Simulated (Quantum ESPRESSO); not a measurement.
Input of a Quantum ESPRESSO 7.5 run:

File pw.in:

```
&CONTROL
  calculation = 'scf'
  prefix = 'pwscf'
  outdir = './tmp'
  pseudo_dir = './pseudo'
  tprnfor = .true.
  disk_io = 'low'
/
&SYSTEM
  ibrav = 0
  celldm(1) = 8
  nat = 7
  ntyp = 2
  ecutwfc = 84
  nbnd = 42
  occupations = 'smearing'
  smearing = 'mp'
  degauss = 0.00367493
/
&ELECTRONS
  conv_thr = 7d-09
  electron_maxstep = 150
  mixing_beta = 0.3
  mixing_mode = 'local-TF'
/
ATOMIC_SPECIES
N     14.0070 N.upf
W    183.8400 W.upf
CELL_PARAMETERS alat
  0.6826632130232  -0.0000000000000   0.0000000000000
 -0.3413316065046   0.5912036847032   0.0000000000000
  0.0000000000000   0.0000000000000   5.5487083334324
ATOMIC_POSITIONS crystal
N      0.0000000000    0.0000000000    0.3192848020
W      0.3333333333    0.6666666666    0.3795232014
N      0.0000000000    0.0000000000    0.4397616007
W      0.3333333333    0.6666666666    0.5000000000
N      0.0000000000    0.0000000000    0.5602383993
W      0.3333333333    0.6666666666    0.6204767986
N      0.0000000000    0.0000000000    0.6807151980
K_POINTS automatic
11 11 1 0 0 0
```

The input pp_density.in:

```
&INPUTPP
  prefix = 'pwscf'
  outdir = './tmp'
  filplot = 'density.dat'
  plot_num = 0
/
&PLOT
  nfile = 1
  filepp(1) = 'density.dat'
  iflag = 3
  output_format = 6
  fileout = 'density.cube'
/
```

File pp_potential.in:

```
&INPUTPP
  prefix = 'pwscf'
  outdir = './tmp'
  filplot = 'potential.dat'
  plot_num = 11
/
&PLOT
  nfile = 1
  filepp(1) = 'potential.dat'
  iflag = 3
  output_format = 6
  fileout = 'potential.cube'
/
```

Contents of pp_elf.in:

```
&INPUTPP
  prefix = 'pwscf'
  outdir = './tmp'
  filplot = 'elf.dat'
  plot_num = 8
/
&PLOT
  nfile = 1
  filepp(1) = 'elf.dat'
  iflag = 3
  output_format = 6
  fileout = 'elf.cube'
/
```

Potentials or basis: PseudoDojo 0.4.1 SR PBE standard.

Run with:

```sh
$ OMP_NUM_THREADS=1 mpirun -n 2 pw.x -nk 2 -in pw.in > pw.out
$ OMP_NUM_THREADS=1 mpirun -n 1 pp.x -in pp_density.in > pp_density.out
$ OMP_NUM_THREADS=1 mpirun -n 1 pp.x -in pp_potential.in > pp_potential.out
$ OMP_NUM_THREADS=1 mpirun -n 1 pp.x -in pp_elf.in > pp_elf.out
```

Problem. What does it give for the ionisation potential of the upper face?

Solution. 8.06 eV.

Problem. Predict the electron affinity of the upper face.

Solution. 7.94 eV.

Problem. Estimate the band gap on the k mesh.

Solution. 0.13 eV, indirect (least direct gap 0.25 eV).

Problem. Estimate the largest force.

Solution. 5.416 eV/Å.

Forces in eV/Å, atoms in the order of the input:
```
N    0.000  0.000  4.652
W    0.000  0.000 -5.416
N    0.000  0.000  0.684
W    0.000  0.000  0.000
N    0.000  0.000 -0.684
W    0.000  0.000  5.416
N    0.000  0.000 -4.652
```

Caveat: ionisation potential and electron affinity come from Kohn-Sham levels, which understate the gap; this smearing can shift energies of a crystal with a gap; spin-orbit coupling is left out, which moves the levels of the heavy elements. A hybrid or GW would open this gap; PBE tends to underestimate it.

Timing: the Quantum ESPRESSO run behind this took 3.2 min of wall time on 2 MPI ranks of Arm Neoverse V1. The host was shared with other jobs.
